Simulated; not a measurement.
# Mg2Ge under changes of volume

One of the cells (21.621 Å³/atom); the others are scaled copies at fixed shape and fractional positions:

```
Ge Mg
1.0
     0.00000    3.18900    3.18900
     3.18900    0.00000    3.18900
     3.18900    3.18900    0.00000
Ge Mg
1 2
Direct
  0.00000 0.00000 0.00000
  0.75000 0.75000 0.75000
  0.25000 0.25000 0.25000
```

- Program: an electronic-structure code
- Functional: PBE
- Potentials or basis: built-in PAW
- Cutoff: 420 eV (not typed: the program's choice for these potentials)
- k mesh: 7 × 7 × 7
- Occupations: fermi-dirac, width 0.05 eV
- Spin: no spin polarisation

```csv
volume (Å³/atom),energy over the lowest point (meV/atom),pressure (GPa),gap on the mesh (eV)
20.324,?,?,?
20.756,13.16,3.4,0.25
21.188,5.64,2.2,0.26
21.621,1.36,1.0,0.28
22.053,0.00,0.0,0.30
22.486,1.29,-0.9,0.31
22.918,4.97,-1.8,0.32
```

Q: What does the run at 20.324 Å³/atom give?

A: Energy over the lowest point 24.26 meV/atom; pressure 4.8 GPa; gap on the mesh 0.23 eV.

Worked out: A Birch-Murnaghan fit of order 3 (a polynomial in V^(-2/3)) to the other rows has its minimum at 22.05 Å³/atom with B0 = V·E''(V) = 50 GPa and B' = 4.1. It gives 24.25 meV/atom at 20.324 Å³/atom, against the run's 24.26, and -dE/dV = 4.8 GPa, against 4.8. A straight line through the other rows of the gap, of slope 0.75 eV per unit of ln V, extrapolates to 0.23 eV, against the run's 0.23.

Energies are extrapolated to zero smearing.

Caveats: odd divisions of the mesh miss points on the zone boundary, where band edges often lie, so the gap on the mesh can be too wide.

A mesh can miss the band edges. Spin-orbit coupling on Ge is left out.

Cost: 7 timed runs behind this (PBE single point; inputs of 3 atoms) took 1.1 to 1.8 s of wall time each (median 1.2 s), on one thread of Intel Xeon at 2.3 GHz. Launch command: `dft run input.yaml --threads 1 --pin off --max-ram 3584MiB --backend cpu --events-out ev --progress --plain --runs-dir out`. The hosts were shared, so the times are rough. The program was a development build.
